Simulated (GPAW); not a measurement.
Runs of GPAW 26.7.0 on TiH2. It takes space group I4/mmm (No. 139, tetragonal). Conventional cell: a = 3.193 Å, b = 3.193 Å, c = 4.267 Å, α = 90.00°, β = 90.00°, γ = 90.00°. Ti (site symmetry 4/mmm) has 8 H at 1.92 Å as nearest neighbours. H (site symmetry -4m2) is surrounded by 4 Ti at 1.92 Å and 2 H at 2.13 Å. 

```tsv
task	level	potentials or basis	spin	U	fixed moment (μB)	cell	k mesh	U projector left unscaled	maxiter	optimizer	fmax	max steps	other keys	mesh quality	gap on the mesh (eV)	pressure (GPa)	moment (μB)
relaxation of cell and atoms	SCAN+U	GPAW PAW data sets (gpaw-data 1.2.1), pw	off	Ti d U = 4.5 eV	-	relaxed to 10 GPa	6 × 6 × 6	no	150	BFGS	0.02 eV/Å	40	-	coarse	none	10.3	-
density of states	BP86+D3M(BJ)	PAW data sets generated in the run's folder for this functional, pw	collinear, random start	-	-	volume scaled by 1.08	9 × 9 × 9	-	150	-	-	-	-	not flagged	none	-16.0	0.00
single point	revPBE+U	the program's PAW data sets (release 1.2.1) made for this functional, pw	collinear, ferromagnetic start	Ti d U = 1 eV	1.0	volume scaled by 0.92	12 × 12 × 12	no	50	-	-	-	several, not listed	not flagged	-	(a)	1.00
density of states	M06-L+D4	GPAW PAW data sets (gpaw-data 1.2.1), pw	off	-	-	cell strained at random at fixed volume	5 × 5 × 6	-	150	-	-	-	-	coarse	none	-1.9	-
```

Alike in all rows: cutoff (eV) 600; smearing fermi-dirac 0.05 eV.

Task: Fill in the values left out.

Result: (a) 20.9.

Caveats: some runs use coarse meshes; the PAW data sets were made with another functional, which shifts forces and pressure a little (some runs); the U is typed as a test and isn't derived for this compound (some runs); pairwise dispersion overbinds metals, which lowers pressure and volume (some runs); the real-space grid changes only in steps as the cell moves (some runs); U without spin polarisation on a metal has little footing (some runs); the total moment is fixed, so each spin has its own Fermi level (some runs).

A gap of «none» marks a metal or a gap under the smearing width.

Runs at the PBE level aren't shown here.

Timing: 4 timed runs behind this (inputs of 3 atoms) needed 1.8 to 5 min of wall time each, on one thread of Arm Neoverse V1. For example: revPBE+U single point, 2 min; SCAN+U cell relaxation, 4.7 min. Each time covers all that its run computed. The hosts were shared with other jobs, which can slow a run.
